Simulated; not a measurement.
## Bands of SnP

```
Sn P
1.0
     0.00000    2.77934    2.77934
     2.77934    0.00000    2.77934
     2.77934    2.77934    0.00000
Sn P
1 1
Direct
  0.50000 0.50000 0.50000
  0.00000 0.00000 0.00000
```

Atom numbers follow the list: Sn1, P2.

Structure from Materials Project entry mp-475 (possibly hypothetical), not relaxed further.

Spin–orbit coupling is left out, though it moves levels of the heavy atoms by tenths of an eV or more.

Computed with an electronic-structure code, DFT, PBEsol, all-electron LAPW, scalar-relativistic.

Numerical set-up: a Γ-centred 10×10×10 k mesh, Fermi–Dirac smearing of 0.05 eV, basis error target 0.5 meV/atom, no spin polarisation.

Points in fractions of the reciprocal vectors of this cell: Γ (0, 0, 0), X (0.5, 0, 0.5), U (0.625, 0.25, 0.625), K (0.375, 0.375, 0.75), L (0.5, 0.5, 0.5), W (0.5, 0.25, 0.75). The path joins them by straight lines in the order Γ–X–U–K–Γ–L–W–X; legs that retrace an earlier one aren't tabulated. Energies are in eV from the Fermi level.

Problem. Metal or insulator at this level of theory?

Solution. No gap opens: metallic or semimetallic.

Problem. Tabulate bands 15 to 20, counted from the lowest band of the run, along the path.

Solution. 
```csv
k (1/Å),point,band 15,band 16,band 17,band 18,band 19,band 20
0.00,Γ,-1.93,-1.41,-1.41,-1.41,5.57,5.57
0.16,,-2.89,-1.56,-1.56,-0.29,4.40,5.14
0.32,,-3.88,-1.95,-1.95,0.89,2.59,4.38
0.48,,-4.69,-2.45,-2.45,-0.25,3.31,3.66
0.65,,-5.31,-2.92,-2.92,-2.12,3.07,5.01
0.81,,-5.77,-3.77,-3.30,-3.30,2.65,6.72
0.97,,-6.09,-4.97,-3.54,-3.54,2.39,7.37
1.13,X,-6.26,-5.41,-3.62,-3.62,2.31,7.62
1.19,,-6.25,-5.50,-3.61,-3.54,2.35,7.50
1.24,,-6.22,-5.75,-3.57,-3.33,2.49,7.19
1.30,,-6.16,-6.08,-3.51,-3.06,2.71,6.77
1.36,,-6.43,-6.08,-3.41,-2.77,3.00,6.31
1.42,,-6.79,-5.98,-3.30,-2.48,3.35,5.83
1.47,,-7.12,-5.86,-3.15,-2.20,3.73,5.34
1.53,U,-7.41,-5.72,-2.99,-1.92,4.08,4.86
1.63,,-7.53,-5.57,-3.29,-1.34,3.95,4.62
1.73,,-7.62,-5.30,-3.85,-0.43,3.09,4.92
1.83,,-7.66,-4.92,-4.37,0.41,2.21,5.36
1.93,,-7.66,-4.92,-4.37,0.41,2.21,5.36
2.02,,-7.62,-5.30,-3.85,-0.43,3.09,4.92
2.12,,-7.53,-5.57,-3.29,-1.34,3.95,4.62
2.22,K,-7.41,-5.72,-2.99,-1.92,4.08,4.86
2.39,,-7.81,-5.17,-2.36,-1.07,3.53,4.21
2.56,,-7.46,-4.48,-1.59,-0.14,2.44,3.43
2.74,,-6.66,-3.67,-0.91,0.92,1.84,2.54
2.91,,-5.61,-2.84,-0.77,1.64,2.14,2.18
3.08,,-4.38,-2.10,-1.05,0.70,3.34,3.47
3.25,,-3.06,-1.59,-1.31,-0.38,4.80,4.81
3.42,Γ,-1.93,-1.41,-1.41,-1.41,5.57,5.57
3.56,,-2.83,-1.40,-1.40,-0.63,4.98,5.16
3.70,,-4.02,-1.38,-1.38,0.15,4.23,4.23
3.84,,-5.22,-1.34,-1.34,0.66,3.30,3.30
3.98,,-6.40,-1.26,-1.26,0.89,2.48,2.48
4.12,,-7.48,-1.14,-1.14,0.93,1.82,1.82
4.26,,-8.38,-1.03,-1.03,0.91,1.36,1.36
4.40,L,-8.80,-0.98,-0.98,0.90,1.20,1.20
4.51,,-8.76,-1.49,-1.19,0.84,1.10,1.62
4.63,,-8.63,-2.37,-1.82,0.52,1.25,2.67
4.74,,-8.41,-3.26,-2.68,0.45,1.45,3.84
4.86,,-8.11,-4.04,-3.55,0.50,1.70,4.89
4.97,,-7.76,-4.66,-4.35,0.58,1.97,5.49
5.09,,-7.42,-5.08,-4.97,0.64,2.19,5.53
5.20,W,-7.25,-5.23,-5.23,0.67,2.28,5.48
5.28,,-7.19,-5.49,-4.94,0.23,2.75,4.81
5.36,,-7.01,-5.72,-4.65,-0.55,3.64,4.16
5.44,,-6.73,-5.91,-4.35,-1.36,3.57,4.61
5.52,,-6.37,-6.06,-4.07,-2.14,3.06,5.60
5.60,,-6.17,-5.96,-3.84,-2.83,2.66,6.53
5.68,,-6.24,-5.59,-3.68,-3.39,2.40,7.29
5.76,X,-6.26,-5.41,-3.62,-3.62,2.31,7.62
```

The run behind this (2 atoms in its input) took 13 s of wall time on one thread of AMD EPYC 7R43 (Zen 3), with a peak memory of 0.37 GiB. Launch command: `dft run input.yaml --threads 1 --pin off --max-ram 2048MiB --backend cpu --events-out ev --progress --plain --runs-dir out`. The host was shared, and the program was a development build.
